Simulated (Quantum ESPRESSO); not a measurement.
Ti in Quantum ESPRESSO: the effect of target pressure

Ti:

```
CELL_PARAMETERS angstrom
0.00000 2.03000 2.03000
2.03000 0.00000 2.03000
2.03000 2.03000 0.00000
ATOMIC_POSITIONS crystal
Ti 0.00000 0.00000 0.00000
```

This isn't the form of Ti at room conditions, which is hcp.

Alike in all runs:

- Program: Quantum ESPRESSO 7.5
- Task: phonons
- Functional: LDA
- Potentials or basis: GBRV 1.5 LDA
- Cutoff: 612 eV
- Density cutoff: 4898 eV
- k mesh: 11 × 11 × 11
- Occupations: cold, width 0.2 eV
- Spin: no spin polarisation

Each run relaxes the cell or the atoms first.

```csv
target pressure,relaxed volume (Å³/atom),highest phonon frequency (cm⁻¹)
0 GPa,16.01,73
10 GPa,14.90,69
25 GPa,?,?
50 GPa,12.31,321
80 GPa,11.12,448
```

Task: What does the run with target pressure 25 GPa give?

Result: Relaxed volume 13.70 Å³/atom; highest phonon frequency 137 cm⁻¹.

Worked out: In Murnaghan's law V^(-B') rises as a straight line in P. The other rows fit best with B' = 2.7, V0 = 16.01 Å³/atom and B0 = 129 GPa, which gives 13.70 Å³/atom at 25 GPa, against the run's 13.70. A parabola through the other rows of the highest phonon frequency, of slope 5.11 cm⁻¹ per GPa there, gives 179 cm⁻¹, against the run's 137.

Caveats: some modes are imaginary; the q point doesn't lie on the k mesh, which can shift a metal's frequencies strongly unless the mesh is converged; the cell is more than 3 GPa from zero pressure, which shifts response properties (some runs); the mesh is thin for the phonons of a metal (some runs); the volume moved by over 15 % at a fixed basis, so the end points are rough (some runs).

Runs at the PBE level aren't shown here.

Run times: 5 timed runs behind this (LDA phonon) needed 2.3 to 2.6 min of wall time each (median 2.5 min), on one thread of Intel Xeon Platinum 8259CL (Skylake/Cascade Lake). The hosts were shared, so the times are rough.
